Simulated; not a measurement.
**Zn3As2O6: a single-point run**

Aim: the field gradients at the nuclei of Zn3As2O6, from a sound single-point run.

Computed with an electronic-structure code (DFT, PBE, plane-wave PAW, default files, scalar-relativistic, unless a step's input says otherwise).

**1. Starting point**

It takes space group Pbam (No. 55, orthorhombic). The conventional cell has a = 6.137 Å, b = 14.388 Å, c = 7.830 Å, α = 90.00°, β = 90.00°, γ = 90.00°. Around Zn (site symmetry 2) lie 4 O at 1.94 to 1.98 Å. Zn (site symmetry 1) has 4 O at 1.95 to 1.98 Å as nearest neighbours. As (site symmetry m) has 3 O at 1.77 to 1.78 Å as nearest neighbours. Around As (site symmetry m) lie 3 O at 1.78 Å. Around O (site symmetry 1) lie 1 As at 1.78 Å and 2 Zn at 1.94 to 1.96 Å. Around O (site symmetry 1) lie 1 As at 1.78 Å and 2 Zn at 1.95 to 1.96 Å. Around O (site symmetry m) lie 1 As at 1.78 Å and 2 Zn at 1.98 Å. O (site symmetry m) has 1 As at 1.77 Å and 2 Zn at 1.98 Å as nearest neighbours.

Coordinates:

```cif
data_structure
_symmetry_space_group_name_H-M 'P 1'
_symmetry_Int_Tables_number 1
_cell_length_a 6.1368
_cell_length_b 14.3884
_cell_length_c 7.8300
_cell_angle_alpha 90.000
_cell_angle_beta 90.000
_cell_angle_gamma 90.000
_cell_volume 691.38
loop_
_atom_site_label
_atom_site_type_symbol
_atom_site_fract_x
_atom_site_fract_y
_atom_site_fract_z
_atom_site_occupancy
Zn1 Zn 0.00000 0.50000 0.68539 1
Zn2 Zn 0.50000 0.00000 0.31461 1
Zn3 Zn 0.00000 0.50000 0.31461 1
Zn4 Zn 0.50000 0.00000 0.68539 1
Zn5 Zn 0.43638 0.22196 0.21482 1
Zn6 Zn 0.93638 0.27804 0.78518 1
Zn7 Zn 0.56362 0.77804 0.21482 1
Zn8 Zn 0.06362 0.72196 0.78518 1
Zn9 Zn 0.93638 0.27804 0.21482 1
Zn10 Zn 0.43638 0.22196 0.78518 1
Zn11 Zn 0.06362 0.72196 0.21482 1
Zn12 Zn 0.56362 0.77804 0.78518 1
As1 As 0.08836 0.12571 0.50000 1
As2 As 0.58836 0.37429 0.50000 1
As3 As 0.91164 0.87429 0.50000 1
As4 As 0.41164 0.62571 0.50000 1
As5 As 0.77582 0.09738 0.00000 1
As6 As 0.27582 0.40262 0.00000 1
As7 As 0.22418 0.90262 0.00000 1
As8 As 0.72418 0.59738 0.00000 1
O1 O 0.41156 0.89602 0.82623 1
O2 O 0.91156 0.60398 0.17377 1
O3 O 0.58844 0.10398 0.82623 1
O4 O 0.08844 0.39602 0.17377 1
O5 O 0.58844 0.10398 0.17377 1
O6 O 0.08844 0.39602 0.82623 1
O7 O 0.41156 0.89602 0.17377 1
O8 O 0.91156 0.60398 0.82623 1
O9 O 0.34455 0.69970 0.67494 1
O10 O 0.84455 0.80030 0.32506 1
O11 O 0.65545 0.30030 0.67494 1
O12 O 0.15545 0.19970 0.32506 1
O13 O 0.65545 0.30030 0.32506 1
O14 O 0.15545 0.19970 0.67494 1
O15 O 0.34455 0.69970 0.32506 1
O16 O 0.84455 0.80030 0.67494 1
O17 O 0.83855 0.21822 0.00000 1
O18 O 0.33855 0.28178 0.00000 1
O19 O 0.16145 0.78178 0.00000 1
O20 O 0.66145 0.71822 0.00000 1
O21 O 0.66714 0.93960 0.50000 1
O22 O 0.16714 0.56040 0.50000 1
O23 O 0.33286 0.06040 0.50000 1
O24 O 0.83286 0.43960 0.50000 1
```

**2. Input and run**

Input file input.yaml:

```yaml
crystal:
  lattice:
    - [6.13676814, 0.0, 0.0]
    - [0.0, 14.38836457, 0.0]
    - [0.0, 0.0, 7.83003351]
  atoms:
    - { symbol: Zn, position: [0.0, 0.5, 0.68539374] }
    - { symbol: Zn, position: [0.5, 0.0, 0.31460626] }
    - { symbol: Zn, position: [0.0, 0.5, 0.31460626] }
    - { symbol: Zn, position: [0.5, 0.0, 0.68539374] }
    - { symbol: Zn, position: [0.43637771, 0.22196345, 0.21481802] }
    - { symbol: Zn, position: [0.93637771, 0.27803655, 0.78518198] }
    - { symbol: Zn, position: [0.56362229, 0.77803655, 0.21481802] }
    - { symbol: Zn, position: [0.06362229, 0.72196345, 0.78518198] }
    - { symbol: Zn, position: [0.93637771, 0.27803655, 0.21481802] }
    - { symbol: Zn, position: [0.43637771, 0.22196345, 0.78518198] }
    - { symbol: Zn, position: [0.06362229, 0.72196345, 0.21481802] }
    - { symbol: Zn, position: [0.56362229, 0.77803655, 0.78518198] }
    - { symbol: As, position: [0.08835754, 0.12570988, 0.5] }
    - { symbol: As, position: [0.58835754, 0.37429012, 0.5] }
    - { symbol: As, position: [0.91164246, 0.87429012, 0.5] }
    - { symbol: As, position: [0.41164246, 0.62570988, 0.5] }
    - { symbol: As, position: [0.77582239, 0.09738276, 0.0] }
    - { symbol: As, position: [0.27582239, 0.40261724, 0.0] }
    - { symbol: As, position: [0.22417761, 0.90261724, 0.0] }
    - { symbol: As, position: [0.72417761, 0.59738276, 0.0] }
    - { symbol: O, position: [0.41155543, 0.89601833, 0.82623019] }
    - { symbol: O, position: [0.91155543, 0.60398167, 0.17376981] }
    - { symbol: O, position: [0.58844457, 0.10398167, 0.82623019] }
    - { symbol: O, position: [0.08844457, 0.39601833, 0.17376981] }
    - { symbol: O, position: [0.58844457, 0.10398167, 0.17376981] }
    - { symbol: O, position: [0.08844457, 0.39601833, 0.82623019] }
    - { symbol: O, position: [0.41155543, 0.89601833, 0.17376981] }
    - { symbol: O, position: [0.91155543, 0.60398167, 0.82623019] }
    - { symbol: O, position: [0.34455375, 0.69970277, 0.67494433] }
    - { symbol: O, position: [0.84455375, 0.80029723, 0.32505567] }
    - { symbol: O, position: [0.65544625, 0.30029723, 0.67494433] }
    - { symbol: O, position: [0.15544625, 0.19970277, 0.32505567] }
    - { symbol: O, position: [0.65544625, 0.30029723, 0.32505567] }
    - { symbol: O, position: [0.15544625, 0.19970277, 0.67494433] }
    - { symbol: O, position: [0.34455375, 0.69970277, 0.32505567] }
    - { symbol: O, position: [0.84455375, 0.80029723, 0.67494433] }
    - { symbol: O, position: [0.83854978, 0.21821717, 0.0] }
    - { symbol: O, position: [0.33854978, 0.28178283, 0.0] }
    - { symbol: O, position: [0.16145022, 0.78178283, 0.0] }
    - { symbol: O, position: [0.66145022, 0.71821717, 0.0] }
    - { symbol: O, position: [0.66714008, 0.93960398, 0.5] }
    - { symbol: O, position: [0.16714008, 0.56039602, 0.5] }
    - { symbol: O, position: [0.33285992, 0.06039602, 0.5] }
    - { symbol: O, position: [0.83285992, 0.43960398, 0.5] }
kpoints:
  mp_grid: { grid: [4, 2, 3] }
scf:
  occupations: { method: methfessel_paxton, width: 2.0 }
  max_iter: 80
hamiltonian:
  xc: pbe
  pseudopotentials: { kind: paw }
output:
  forces: true
  stress: true
  populations: true
  efg:
    quadrupole_moments_barn: { Zn: 0.122, As: 0.311, O: -0.02558 }
    contact_densities: true
```

Run with:

```console
$ dft run input.yaml --threads 1 --pin off --max-ram 3072MiB --backend cpu --events-out ev --progress --plain --runs-dir out
```

The program printed, cut to the lines that bear on the results:

```text
Warning: RAYON_NUM_THREADS=1 ignored (pool sized by the plan → 1); use --threads N
band count auto-derived: 325 (N_el = 408.0; filled up to band 204; 248 by the electrons, moments and atoms)
[...]
Pseudopotentials: kind: paw
Pseudopotential: Zn, paw, valence charge 12, recommended cutoff 420 eV (normal), Zn.paw
Pseudopotential: As, paw, valence charge 15, recommended cutoff 420 eV (normal), As.paw
Pseudopotential: O, paw, valence charge 6, recommended cutoff 420 eV (normal), O.paw
Functional definition: PBE
[...]
Crystal: 44 atoms, lattice volume = 691.377 Å³
Basis set: ecut = 420 eV, 13475 PW (Γ), exchange–correlation on 90×200×108 points (8 copies of the dense FFT grid, shifted against one another)
Bands: 325, of which v1, the nominal top of the filled ones, is band 204 counted from 1 (203 counted from 0)
Symmetry: 8 space group operations
Space group: Pbam (ITA 55), of the structure as read, at distance tolerance 8.8e-5 Å
k-points: 12 of 24
[...]
SCF iter   1: F=—  HF=-92292.998023 eV  |F-HF|=—  |Δ(HF+E_count)|=         —  Δρ=6.47e-3  dr2=3.32e-1  ethr=1.77e-3  ⟨swp⟩=8.4  Hψ=18685  notcnv=0
[...]
SCF iter   7: F=-92292.902633 eV  HF=-92292.902633 eV  |F-HF|=3.48e-8  |Δ(HF+E_count)|=   1.94e-7  S|Δr|=    0.00e0  Δρ=3.81e-6  dr2=4.31e-8  ethr=2.45e-11  ⟨swp⟩=9.3  Hψ=20146  notcnv=0
[...]
SCF converged after 7 iterations
[...]
            electrostatic potential = -620.528840 V   contact ρ = 2157.471694 e/Å³
[...]
            electrostatic potential = -620.559582 V   contact ρ = 2157.083761 e/Å³
[...]
            electrostatic potential = -620.559582 V   contact ρ = 2157.083761 e/Å³
[...]
            electrostatic potential = -620.559582 V   contact ρ = 2157.083761 e/Å³
[...]
            electrostatic potential = -620.559582 V   contact ρ = 2157.083761 e/Å³
--- Band table (eV; the first three rows and the last of 12) ---
[...]
--- Löwdin populations: 44 sites ---
  site symbol       q [e]
     0     Zn     10.5462
     1     Zn     10.5462
     2     Zn     10.5462
     3     Zn     10.5462
     4     Zn     10.5637
     5     Zn     10.5637
     6     Zn     10.5637
     7     Zn     10.5637
     8     Zn     10.5637
     9     Zn     10.5637
    10     Zn     10.5637
    11     Zn     10.5637
    12     As     13.8025
    13     As     13.8025
    14     As     13.8025
    15     As     13.8025
    16     As     13.8259
    17     As     13.8259
    18     As     13.8259
    19     As     13.8259
    20      O      6.9921
    21      O      6.9921
    22      O      6.9921
    23      O      6.9921
    24      O      6.9921
    25      O      6.9921
    26      O      6.9921
    27      O      6.9921
    28      O      6.9874
    29      O      6.9874
    30      O      6.9874
    31      O      6.9874
    32      O      6.9874
    33      O      6.9874
    34      O      6.9874
    35      O      6.9874
    36      O      6.9804
    37      O      6.9804
    38      O      6.9804
    39      O      6.9804
    40      O      6.9949
    41      O      6.9949
    42      O      6.9949
    43      O      6.9949
  spilling = 0.007488 (of n_electrons = 408.000000)
```

Wall time 84 s (1 thread of an x86-64 CPU, shared host); peak memory 2.5 GiB.

**3. Can this be trusted?**

This run ends as converged. Convergence says nothing about whether the input makes sense.

The suspect setting: scf.occupations.method is methfessel_paxton; scf.occupations.width is 2.0. Occupations are smeared over electronvolts, wider than many features of the bands.

The test: set scf.occupations.method to fermi_dirac and scf.occupations.width to 0.02.

**4. Second run, to compare**

Other changes include scf.max_iter.

Changes to input.yaml since step 2:

```diff
@@ -53,4 +53,3 @@
 scf:
-  occupations: { method: methfessel_paxton, width: 2.0 }
-  max_iter: 80
+  occupations: { method: fermi_dirac, width: 0.02 }
 hamiltonian:
```

Run with:

```console
$ dft run input.yaml --threads 1 --pin off --max-ram 3072MiB --backend cpu --events-out ev --progress --plain --runs-dir out
```

From the output:

```text
[...]
Basis set: ecut = 420 eV, 13475 PW (Γ), exchange–correlation on 90×200×108 points (8 copies of the dense FFT grid, shifted against one another)
[...]
k-points: 12 of 24
[...]
SCF iter   1: F=—  HF=-92296.596410 eV  |F-HF|=—  |Δ(HF+E_count)|=         —  Δρ=1.95e-3  dr2=1.74e-2  ethr=1.77e-3  ⟨swp⟩=6.0  Hψ=12086  notcnv=0  defer=8
preconditioner: auto → Resta (q_TF=auto, 2.499 Å⁻¹)  ε∞=5.2  [insulator: Δε(μ)=3.587 eV  Ē_g=12.543 eV  σ=0.020 eV  W_gap=1.00  n_scr=176 (ndim 8)  ℏωp=25.6 eV  f_vac=0.215  D(μ)=0.00/eV (n_scr^D=0)  ε∞_Penn≈5.2]
SCF iter   2: F=—  HF=-92296.599821 eV  |F-HF|=—  |Δ(HF+E_count)|=   3.41e-3  Δρ=1.08e-3  dr2=5.37e-3  ethr=4.26e-6  ⟨swp⟩=2.5  Hψ=5128  notcnv=0  defer=461
[...]
SCF iter   8: F=—  HF=-92296.604759 eV  |F-HF|=—  |Δ(HF+E_count)|=   1.85e-6  Δρ=9.00e-6  dr2=5.82e-7  ethr=4.48e-10  ⟨swp⟩=2.0  Hψ=4961  notcnv=0  defer=461
SCF iter   9: F=-92296.604759 eV  HF=-92296.604759 eV  |F-HF|=1.11e-8  |Δ(HF+E_count)|=   1.76e-7  Δρ=3.45e-6  dr2=8.51e-8  ethr=2.45e-11  ⟨swp⟩=8.1  Hψ=14402  notcnv=0
[...]
SCF converged after 9 iterations
Free energy (F): -92296.604759 eV
[...]
E sigma→0 (E₀):  -92296.604759 eV
Fermi energy:    6.571994 eV
[...]
  P = ⅓ Tr σ = 4.2207 GPa (42.207 kbar)
[...]
```

It took 70 s on 1 thread of an x86-64 CPU, shared host; peak memory 2.2 GiB.

Like atoms gathered into sites:

| site | atoms | first shell | V_zz (10²¹ V/m²) | η | C_Q (MHz) |
| --- | --- | --- | --- | --- | --- |
| Zn1 | 1, 2, 3, 4 | 4 O at 1.94–1.98 Å | 6.95 | 0.03 | 20.5 (⁶⁷Zn) |
| Zn5 | 5, 6, 7, 8, … | 4 O at 1.95–1.98 Å; also 3 O at 2.99–3.31 Å | -2.39 | 0.85 | -7.05 (⁶⁷Zn) |
| As13 | 13, 14, 15, 16 | 3 O at 1.77–1.78 Å | -24.3 | 0.03 | -183 (⁷⁵As) |
| As17 | 17, 18, 19, 20 | 3 O at 1.78 Å | -24.8 | 0.02 | -186 (⁷⁵As) |
| O21 | 21, 22, 23, 24, … | 1 As at 1.78 Å, 2 Zn at 1.94–1.96 Å; also 1 Zn at 3.31 Å | -8.91 | 0.82 | 5.51 (¹⁷O) |
| O29 | 29, 30, 31, 32, … | 1 As at 1.78 Å, 2 Zn at 1.95–1.96 Å | -8.96 | 0.89 | 5.54 (¹⁷O) |
| O37 | 37, 38, 39, 40 | 1 As at 1.78 Å, 2 Zn at 1.98 Å; also 2 Zn at 2.99 Å | -8.87 | 0.93 | 5.49 (¹⁷O) |
| O41 | 41, 42, 43, 44 | 1 As at 1.77 Å, 2 Zn at 1.98 Å; also 2 Zn at 3.29 Å | 9.37 | 0.93 | -5.80 (¹⁷O) |

C_Q = eQV_zz/h, which is 24.18 MHz for Q = 1 b and V_zz = 10²¹ V/m²; η = (V_xx − V_yy)/V_zz. Nuclear quadrupole moments: year-2017 set (Pyykkö).

```
       run     ending         energy change  pressure (GPa)  gap (eV)  force (eV/Å)  cycles  time
 first try  converged  +33.0 meV/atom (σ→0)             3.0      3.58          0.41       7  84 s
second try  converged                     0             4.2      3.59          0.59       9  70 s
```

**5. Results**

| quantity | value |
| --- | --- |
| first try | converged, 7 SCF cycles |
| fault in the input | smearing far too wide |
| second try | converged, 9 SCF cycles |
| energy (zero set by the potentials) | -92296.6048 eV |
| pressure | 4.22 GPa |
| gap on the mesh | 3.59 eV |
| largest force | 0.594 eV/Å |
| largest V_zz in size | 24.8 × 10²¹ V/m² at As17 |

What this shows: Both runs converge, but the first lies +33.0 meV/atom from the second (σ→0 energies, a poor extrapolation at such a width); on mending, the pressure goes from 3.0 to 4.2 GPa, the largest force goes from 0.41 to 0.59 eV/Å. The second, on usual settings, is the one to trust of the two, though its own convergence isn't tested here. The largest force in the second run is 0.594 eV/Å, so the atoms are not at their relaxed places.

The gaps are Kohn-Sham values of a semilocal functional, not quasiparticle or optical gaps. Such gaps usually fall short of the measured ones.
